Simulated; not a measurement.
The system is MnAu.

```
Au Mn
1.0
     3.20776    0.00000    0.00000
     0.00000    3.20776    0.00000
     0.00000    0.00000    3.20776
Au Mn
1 1
Cartesian
  0.0000 0.0000 0.0000
  1.6039 1.6039 1.6039
```

The cell comes from a database or a generator and needn't be the stable form of this composition.

Base run:

```yaml
Program: an electronic-structure code
Functional: PBEsol
Potentials_or_basis: all-electron LAPW, scalar-relativistic
Cutoff: 252 eV
Density_cutoff: 1008 eV
Basis_error_allowed: 0.001 eV/atom
k_mesh: 8 × 8 × 8
Occupations: fermi-dirac, width 0.05 eV
Spin: collinear spin, ferromagnetic start
Starting_moments: "[0.0, 4.0] μB"
```

Its results: band gap on the k mesh none (metal or under the smearing width); pressure -6.0 GPa; net moment 4.06 μB per cell; site moments Au +0.06; Mn +3.94 μB.

**Question.** The run is repeated on the same cell with these changes: hubbard terms from none to Au d U = 4 eV, Mn d U = 4 eV. What comes out?

**Answer.** Band gap on the k mesh none (metal or under the smearing width); pressure 7.0 GPa; net moment 4.70 μB per cell; site moments Au +0.06; Mn +4.53 μB.

Caveats: the magnetic state may not be the lowest (some runs); U is the effective U less J, on atomic orbitals that reach past the spheres (some runs); the U is typed as a test and isn't derived for this compound (some runs).

Not every run made on this cell is shown here.

Time and hardware: of two timed runs behind this (inputs of 2 atoms), the shorter took 18 s of wall time and the longer 24 s, on 2 threads of Arm Neoverse V1. Launch command: `dft run input.yaml --threads 2 --pin off --max-ram 6144MiB --backend cpu --events-out ev --progress --plain --runs-dir out`. The hosts were shared, so the times are rough. The program was a development build.
